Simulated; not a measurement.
Magnetic states of FePO4

```
Fe P O
1.0
     5.02700    0.00000    0.00000
    -2.51350    4.35351    0.00000
     0.00000    0.00000   11.23400
Fe P O
3 3 12
Direct
  0.45780 0.00000 0.33333
  0.00000 0.45780 0.66667
  0.54220 0.54220 0.00000
  0.45620 0.00000 0.83333
  0.00000 0.45620 0.16667
  0.54380 0.54380 0.50000
  0.41400 0.31600 0.39650
  0.68400 0.09800 0.72983
  0.90200 0.58600 0.06317
  0.31600 0.41400 0.60350
  0.09800 0.68400 0.27017
  0.58600 0.90200 0.93683
  0.41200 0.26500 0.87510
  0.73500 0.14700 0.20843
  0.85300 0.58800 0.54177
  0.26500 0.41200 0.12490
  0.14700 0.73500 0.79157
  0.58800 0.85300 0.45823
```

All energies were calculated with an electronic-structure code (r2SCAN; 500 eV; 6×6×2 Γ-centred mesh; fermi-dirac occupations of width 0.050 eV). The atoms are fixed and numbered as listed; spin is collinear, without spin-orbit coupling.

The cycle has several fixed points for this cell. Moments (μB):

```
state   Fe1   Fe2    Fe3  other atoms together  size of the net moment a cell
    A  3.76  3.76   3.76                  1.76                          15.00
    B  3.75  3.75  -3.75                  0.59                           5.00
    C  0.00  0.00   0.00                  0.00                           0.00
```

Site moments are taken in small spheres that don't touch (radius about 0.4 of the atom's shortest bond), so those of the magnetic atoms read low, and they needn't add up to the net moment. State C was run without spin polarisation.

Question: Which state has the lowest energy at zero smearing, and how far up are the others?

Answer: State B (antiparallel, not compensated) is lowest; A (parallel moments) lies 2.9 meV above it, C (without moments) lies 553 meV above it, all counted an atom of the cell.

Question: Which states have a gap on the mesh, and what pressure does each exert on this cell?

Answer: A: gap 2.23 eV, 2.5 GPa; B: gap 2.32 eV, 2.4 GPa; C: no gap, -2.5 GPa (positive in compression). Moments take up room: without them the pressure is lower, so that state wants a smaller cell.

Question: How much does the cell gain by forming moments?

Answer: 553 meV an atom of the cell, or 3320 meV for each Fe atom, against state C, which has none. A run without spin would miss this and give wrong energies and forces. That state isn't the paramagnet, which keeps its moments, so this is no ordering energy.

The cell is that of a Crystallography Open Database entry, unchanged.

Caveats: only orders that fit this cell and collinear spins were tried, so the true order may need a larger cell or canted moments; atoms and cell are not relaxed, and each state would relax in its own way; semilocal functionals without U often misplace the states of 3d oxides, halides and chalcogenides; the k mesh is coarse, so differences of a few meV are uncertain where a state is a metal; one start a pattern, so a lower state of the same pattern may exist.
